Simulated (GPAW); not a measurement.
Runs of GPAW 26.7.0 on SiC (Moissanite). The structure is hexagonal, space group P6_3mc (No. 186). Conventional cell: a = 3.076 Å, b = 3.076 Å, c = 5.048 Å, α = 90.00°, β = 90.00°, γ = 120.00°. Si (site symmetry 3m) has 4 C at 1.87 to 1.94 Å as nearest neighbours. Around C (site symmetry 3m) lie 4 Si at 1.87 to 1.94 Å. 

```tsv
task	level	potentials or basis	cell	k mesh	cutoff (eV)	smearing	maxiter	convergence	response ecut	response k mesh	response bands	gap on the mesh (eV)	pressure (GPa)	largest force (eV/Å)
single point	LDA	the program's PAW data sets (release 1.2.1) made for this functional, pw	as given	8 × 8 × 4	600	fermi-dirac 0.05 eV	120	default	-	-	-	2.47	-2.6	(a)
dielectric tensor	LDA	the program's PAW data sets (release 1.2.1) made for this functional, pw	as given	8 × 8 × 4	600	fermi-dirac 0.001 eV	150	-	80 eV	17 × 17 × 9	48	2.47	-	-
relaxation of cell and atoms	PBEsol	PAW data sets generated in the run's folder for this functional, pw	relaxed to 10 GPa	7 × 7 × 4	800	fermi-dirac 0.05 eV	150	density=1e-05 forces=0.0001	-	-	-	(b)	10.0	0.01
relaxation of cell and atoms	PBEsol	PAW data sets generated in the run's folder for this functional, pw	relaxed to 5 GPa	7 × 7 × 4	800	fermi-dirac 0.05 eV	150	density=1e-05 forces=0.0001	-	-	-	2.42	4.9	0.02
relaxation of cell and atoms	PBEsol	PAW data sets generated in the run's folder for this functional, pw	relaxed	7 × 7 × 4	800	fermi-dirac 0.05 eV	150	density=1e-05 forces=0.0001	-	-	-	2.45	0.0	0.02
```

Alike in all rows: no spin polarisation.

Task: Estimate the missing entries.

Result: (a) 0.75; (b) 2.38.

Caveats: an odd mesh through Γ misses points on the zone boundary, where band edges often lie (some runs); the real-space grid changes only in steps as the cell moves (some runs); the cutoff is short for stress and forces, so pressures can be off by a GPa or more (some runs); the long-wavelength limit can be off by a per cent or two (some runs).

Runs at the PBE level aren't shown here.

Run times: 5 timed runs behind this (inputs of 4 atoms) needed 18 s to 13 min of wall time each (median 1.8 min), on one thread of Arm Neoverse V1. Among them: LDA single point, 18 s; PBEsol cell relaxation (3 runs), 89 s to 1.9 min each. The times give a sense of scale, and aren't a controlled comparison. The hosts were shared with other jobs, which can slow a run.
